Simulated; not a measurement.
# SiO2 (Cristobalite): a single-point run

Aim: the field gradients at the nuclei of SiO2 (Cristobalite), from a sound single-point run.

Method: DFT, PBE, plane-wave PAW, default files, scalar-relativistic, frozen cores.

## (1) Starting point

The structure is tetragonal, space group P4_12_12 (No. 92). The conventional cell has a = 4.971 Å, b = 4.971 Å, c = 6.928 Å, α = 90.00°, β = 90.00°, γ = 90.00°. Si (site symmetry 2) has 4 O at 1.60 to 1.61 Å as nearest neighbours. O (site symmetry 1) is surrounded by 2 Si at 1.60 to 1.61 Å.

Structure file:

```cif
data_structure
_symmetry_space_group_name_H-M 'P4_12_12'
_symmetry_Int_Tables_number 92
_cell_length_a 4.9709
_cell_length_b 4.9709
_cell_length_c 6.9278
_cell_angle_alpha 90.000
_cell_angle_beta 90.000
_cell_angle_gamma 90.000
_cell_volume 171.18
loop_
_atom_site_label
_atom_site_type_symbol
_atom_site_symmetry_multiplicity
_atom_site_Wyckoff_symbol
_atom_site_fract_x
_atom_site_fract_y
_atom_site_fract_z
_atom_site_occupancy
Si1 Si 4 a 0.30050 0.30050 0.00000 1
O1 O 8 b 0.23920 0.10370 0.17860 1
```

## (2) Running it

input.yaml

```yaml
crystal:
  lattice:
    - [4.9709, 0.0, 0.0]
    - [0.0, 4.9709, 0.0]
    - [0.0, 0.0, 6.9278]
  atoms:
    - { symbol: Si, position: [0.3005, 0.3005, 0.0] }
    - { symbol: Si, position: [0.1995, 0.8005, 0.25] }
    - { symbol: Si, position: [0.6995, 0.6995, 0.5] }
    - { symbol: Si, position: [0.8005, 0.1995, 0.75] }
    - { symbol: O, position: [0.2392, 0.1037, 0.1786] }
    - { symbol: O, position: [0.3963, 0.7392, 0.4286] }
    - { symbol: O, position: [0.7608, 0.8963, 0.6786] }
    - { symbol: O, position: [0.6037, 0.2608, 0.9286] }
    - { symbol: O, position: [0.7392, 0.3963, 0.5714] }
    - { symbol: O, position: [0.8963, 0.7608, 0.3214] }
    - { symbol: O, position: [0.2608, 0.6037, 0.0714] }
    - { symbol: O, position: [0.1037, 0.2392, 0.8214] }
kpoints:
  mp_grid: { grid: [5, 4, 5] }
scf:
  occupations: { method: fermi_dirac, width: 0.02 }
  max_iter: 50
hamiltonian:
  xc: pbe
  pseudopotentials: { kind: paw, frozen_core: stored }
output:
  forces: true
  stress: true
  populations: true
  efg: { quadrupole_moments_barn: { O: -0.02558 } }
```

Command:

```sh
> dft run input.yaml --threads 1 --pin off --max-ram 3072MiB --backend cpu --events-out ev --progress --plain --runs-dir out
```

The log of the run (excerpt; [...] marks lines left out):

```text
Warning: crystal.symmetry: narrowed to the stabiliser of the k-point mesh — unitary ops 8 → 4; excluded 4 operations that carry a point of the 5×4×5 mesh (shift [0, 0, 0]) off the mesh (the run samples exactly the mesh kpoints.mp_grid names, as under crystal.symmetry.detect: false, and [...]
Warning: RAYON_NUM_THREADS=1 ignored (pool sized by the plan → 1); use --threads N
[...]
Pseudopotentials: kind: paw
Pseudopotential: Si, paw, valence charge 4, recommended cutoff 420 eV (normal), Si.paw
Pseudopotential: O, paw, valence charge 6, recommended cutoff 420 eV (normal), O.paw
Functional definition: PBE
[...]
Crystal: 12 atoms, lattice volume = 171.185 Å³
Basis set: ecut = 420 eV, 3363 PW (Γ), exchange–correlation on 72×72×96 points (8 copies of the dense FFT grid, shifted against one another)
Bands: 44, of which v1, the nominal top of the filled ones, is band 32 counted from 1 (31 counted from 0)
Symmetry: 4 space group operations
k-points: 27 of 100 (time reversal used)
[...]
SCF iter   1: F=—  HF=-7096.183801 eV  |F-HF|=—  |Δ(HF+E_count)|=         —  Δρ=9.91e-4  dr2=4.38e-4  ethr=1.77e-3  ⟨swp⟩=7.5  Hψ=6258  notcnv=0  defer=19
[...]
SCF iter   6: F=-7096.188614 eV  HF=-7096.188614 eV  |F-HF|=6.28e-9  |Δ(HF+E_count)|=   5.51e-7  Δρ=1.84e-6  dr2=4.11e-9  ethr=1.56e-10  ⟨swp⟩=11.8  Hψ=5697  notcnv=0
[...]
SCF converged after 6 iterations
Free energy (F): -7096.188614 eV
[...]
E sigma→0 (E₀):  -7096.188614 eV
Fermi energy:    4.332627 eV
[...]
--- Forces (eV/Å), atoms counted from 1 ---
  atom   1  Si    -0.17625338    -0.17621281     0.00000435
[...]
  atom   6  O     -0.41234190    -0.02222433     0.28256155
  atom   7  O      0.02221096    -0.41230956     0.28257242
  atom   8  O      0.41234190     0.02222433     0.28256155
[...]
--- Stress (GPa, compression-positive) ---
        7.981632       0.000000       0.000000
        0.000000       7.981429       0.000000
        0.000000       0.000000       7.296666
  P = ⅓ Tr σ = 7.7532 GPa (77.532 kbar)
--- PAW observables at the nuclei: V_zz in 10²¹ V/m², potentials from the cell's mean, atoms counted from 1 ---
[...]
            electrostatic potential = -1353.911459 V   contact ρ = none
[...]
            electrostatic potential = -1353.911459 V   contact ρ = none
[...]
            electrostatic potential = -1353.911459 V   contact ρ = none
[...]
            electrostatic potential = -1353.911459 V   contact ρ = none
[...]
            electrostatic potential = -618.101511 V   contact ρ = none
[...]
            electrostatic potential = -618.101501 V   contact ρ = none
[...]
            electrostatic potential = -618.101511 V   contact ρ = none
[...]
            electrostatic potential = -618.101501 V   contact ρ = none
[...]
            electrostatic potential = -618.101511 V   contact ρ = none
[...]
            electrostatic potential = -618.101501 V   contact ρ = none
[...]
            electrostatic potential = -618.101511 V   contact ρ = none
[...]
            electrostatic potential = -618.101501 V   contact ρ = none
--- Band table (eV; the first three rows and the last of 27) ---
[...]
--- Löwdin populations: 12 sites ---
  site symbol       q [e]
     0     Si      2.1810
     1     Si      2.1810
     2     Si      2.1810
     3     Si      2.1810
     4      O      6.8000
     5      O      6.8000
     6      O      6.8000
     7      O      6.8000
     8      O      6.8000
     9      O      6.8000
    10      O      6.8000
    11      O      6.8000
  spilling = 0.013692 (of n_electrons = 64.000000)
```

It took 14 s on 1 thread of Intel Xeon Platinum 8488C (Sapphire Rapids), shared host; peak memory 0.48 GiB.

## (3) Checking the result

The run converged and reported no error, with warnings (symmetry narrowed by mesh). Its log warns: «crystal.symmetry: narrowed to the stabiliser of the k-point mesh — unitary ops 8 → 4; excluded 4 operations that carry a point of the 5×4×5 mesh (shift [0, 0 ...»

In the input, kpoints.mp_grid.grid is [5, 4, 5]. What could go wrong: uneven k-mesh. The run converged, but that does not make its result sound.

The test: set kpoints.mp_grid.grid to [5, 5, 4].

## (4) Second run, to compare

Other changes include scf.max_iter, output requests.

input.yaml: that of step 2 with these lines changed.

```diff
@@ -19,6 +19,5 @@
 kpoints:
-  mp_grid: { grid: [5, 4, 5] }
+  mp_grid: { grid: [5, 5, 4] }
 scf:
   occupations: { method: fermi_dirac, width: 0.02 }
-  max_iter: 50
 hamiltonian:
@@ -31 +30,5 @@
   efg: { quadrupole_moments_barn: { O: -0.02558 } }
+  write_density: true
+  write_potential: true
+  elf: true
+  volumetric_format: npy
```

Command:

```sh
> dft run input.yaml --threads 1 --pin off --max-ram 3072MiB --backend cpu --events-out ev --progress --plain --runs-dir out
```

From the output:

```text
[...]
Basis set: ecut = 420 eV, 3363 PW (Γ), exchange–correlation on 72×72×96 points (8 copies of the dense FFT grid, shifted against one another)
[...]
k-points: 18 of 100 (time reversal used)
[...]
SCF iter   1: F=—  HF=-7096.184265 eV  |F-HF|=—  |Δ(HF+E_count)|=         —  Δρ=9.90e-4  dr2=4.36e-4  ethr=1.77e-3  ⟨swp⟩=7.6  Hψ=4128  notcnv=0  defer=12
preconditioner: auto → Resta (q_TF=auto, 2.316 Å⁻¹)  ε∞=2.8  [insulator: Δε(μ)=5.794 eV  Ē_g=16.877 eV  σ=0.020 eV  W_gap=1.00  n_scr=36 (ndim 8)  ℏωp=22.7 eV  f_vac=0.229  D(μ)=0.00/eV (n_scr^D=0)  ε∞_Penn≈2.8]
SCF iter   2: F=—  HF=-7096.187081 eV  |F-HF|=—  |Δ(HF+E_count)|=   2.82e-3  Δρ=5.23e-4  dr2=1.28e-4  ethr=6.81e-7  ⟨swp⟩=2.8  Hψ=1840  notcnv=0  defer=102
[...]
SCF iter   5: F=—  HF=-7096.188571 eV  |F-HF|=—  |Δ(HF+E_count)|=   1.72e-6  Δρ=1.62e-5  dr2=2.57e-7  ethr=2.02e-9  ⟨swp⟩=3.0  Hψ=1320  notcnv=0  defer=102
SCF iter   6: F=-7096.188571 eV  HF=-7096.188571 eV  |F-HF|=6.48e-9  |Δ(HF+E_count)|=   5.17e-7  Δρ=1.75e-6  dr2=3.93e-9  ethr=1.56e-10  ⟨swp⟩=16.7  Hψ=6161  notcnv=0
[...]
SCF converged after 6 iterations
Free energy (F): -7096.188571 eV
[...]
E sigma→0 (E₀):  -7096.188571 eV
Fermi energy:    4.332267 eV
[...]
  P = ⅓ Tr σ = 7.7534 GPa (77.534 kbar)
[...]
```

Wall time 10 s (1 thread of Intel Xeon Platinum 8488C (Sapphire Rapids), shared host); peak memory 0.45 GiB.

The printed gradients, by site:

```tsv
site	atoms	first shell	V_zz (10²¹ V/m²)	η	C_Q (MHz)
Si	1, 2, 3, 4	4 O at 1.60–1.61 Å	-0.50	0.97	–
O	5, 6, 7, 8, …	2 Si at 1.60–1.61 Å, angle 147°	9.38	0.14	-5.80 (¹⁷O)
```

V_zz is the principal component of the electric field gradient with the largest magnitude, η = (V_xx − V_yy)/V_zz and C_Q = eQV_zz/h. Nuclear quadrupole moments: year-2017 set (Pyykkö). A dash under C_Q marks elements without a common quadrupolar isotope.

| run | ending | energy change | pressure (GPa) | gap (eV) | force (eV/Å) | cycles | time |
| --- | --- | --- | --- | --- | --- | --- | --- |
| first try | converged | 0.0 meV/atom | 7.8 | 5.80 | 0.50 | 6 | 14 s |
| second try | converged | 0 | 7.8 | 5.80 | 0.50 | 6 | 10 s |

## (5) Results

```
                           quantity                    value
                          first try  converged, 6 SCF cycles
                 setting under test   mp_grid.grid [5, 4, 5]
                         second try  converged, 6 SCF cycles
energy (zero set by the potentials)            -7096.1886 eV
                           pressure                 7.75 GPa
                    gap on the mesh                  5.80 eV
                      largest force               0.500 eV/Å
               largest V_zz in size    9.38 × 10²¹ V/m² at O
```

**Reading.** Both runs end at the same energy: the doubtful setting did not spoil the result here. The largest force in the second run is 0.500 eV/Å, so the atoms are not at their relaxed places.

These are semilocal Kohn-Sham gaps, which aren't the measured quantity. Such gaps usually fall short of the measured ones.
